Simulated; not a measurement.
LuOBr (from a published structure) was relaxed with 3 functionals, cell and atoms free, the symmetry of the start kept (meshes: PBE-D3(BJ) 6×6×4, r2SCAN+rVV10 6×6×4, PBE-D4 6×6×4). No spin polarisation; the structure comes from an open crystallographic database, the properties from the calculation.

The r2SCAN+rVV10 result:
```yaml
crystal:
  lattice:
    - [3.74340, 0.00000, 0.00000]
    - [0.00000, 3.74340, 0.00000]
    - [0.00000, 0.00000, 8.29203]
  atoms:
    - { symbol: Lu, position: [0.00000, 0.50000, 0.36648] }
    - { symbol: Lu, position: [0.50000, 0.00000, 0.63352] }
    - { symbol: Br, position: [0.50000, 0.00000, 0.16987] }
    - { symbol: Br, position: [0.00000, 0.50000, 0.83013] }
    - { symbol: O, position: [0.00000, 0.00000, 0.50000] }
    - { symbol: O, position: [0.50000, 0.50000, 0.50000] }
```

The symmetry is P4/nmm (No. 129, tetragonal); conventional cell a = 3.743 Å, c = 8.292 Å, 19.37 Å³ an atom. Lu is surrounded by 4 O at 2.17 Å and 4 Br at 3.11 Å; Br is surrounded by 4 Lu at 3.11 Å; O is surrounded by 4 Lu at 2.17 Å.

(1) Order the functionals by the relaxed volume, smallest first.
A. PBE-D4
B. PBE-D3(BJ)
C. r2SCAN+rVV10

(2) What lattice does PBE-D4 give?

(3) What lattice does PBE-D3(BJ) give?

Results:

(1) C (19.37 Å³/atom), B (19.54 Å³/atom), A (19.75 Å³/atom).

(2) a = 3.759 Å, c = 8.385 Å; the volume differs by +2.0 % from r2SCAN+rVV10's. Around Lu lie 4 O at 2.18 Å and 4 Br at 3.13 Å; around Br lie 4 Lu at 3.13 Å; around O lie 4 Lu at 2.18 Å.

(3) a = 3.757 Å, c = 8.305 Å; the volume differs by +0.9 % from r2SCAN+rVV10's. Around Lu lie 4 O at 2.19 Å and 4 Br at 3.12 Å; around Br lie 4 Lu at 3.12 Å; around O lie 4 Lu at 2.19 Å.

Wall times with 6 atoms in the input: PBE band structure, 12 s; PBE-D4 relaxation, 19 s; PBE-D3(BJ) relaxation, 24 s; r2SCAN+rVV10 relaxation, 52 s. They ran on 2 threads of AMD EPYC 7R13 (Zen 3). Launch command: `dft run input.yaml --threads 2 --pin off --max-ram 29491MiB --backend cpu --events-out ev --progress --plain --runs-dir out`. Each time covers all that its run computed. The hosts were shared, so the times are rough. The program was a development build.
